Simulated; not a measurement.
Method: DFT PBE, scalar-relativistic, plane waves, PAW.

Cutoff 420 eV; k points 12×12×6 on the computed 2-atom cell (Γ-centred); Gaussian smearing, width 0.10 eV; no spin polarisation.

Structure with the computed forces (eV/Å) in the last three columns:

```xyz
2
Lattice="2.0504 -3.0646 -0.0014 2.0755 3.0815 -0.0043 -0.0404 -0.0032 6.4119" Properties=species:S:1:pos:R:3:forces:R:3 pbc="T T T" pressure_GPa=-2.77
Ca    0.0124    0.0105   -0.0267   -0.0230    0.0010    0.0680
Y     2.0303   -0.0037    3.2298    0.0230   -0.0010   -0.0680
```

Stress tensor (GPa, compression positive):

```
-2.81 -0.13  0.08
-0.13 -2.89 -0.01
 0.08 -0.01 -2.60
```

The PBE single point behind this (2 atoms in its input) took 30 s of wall time on one thread (processor not recorded). The program was a development build.
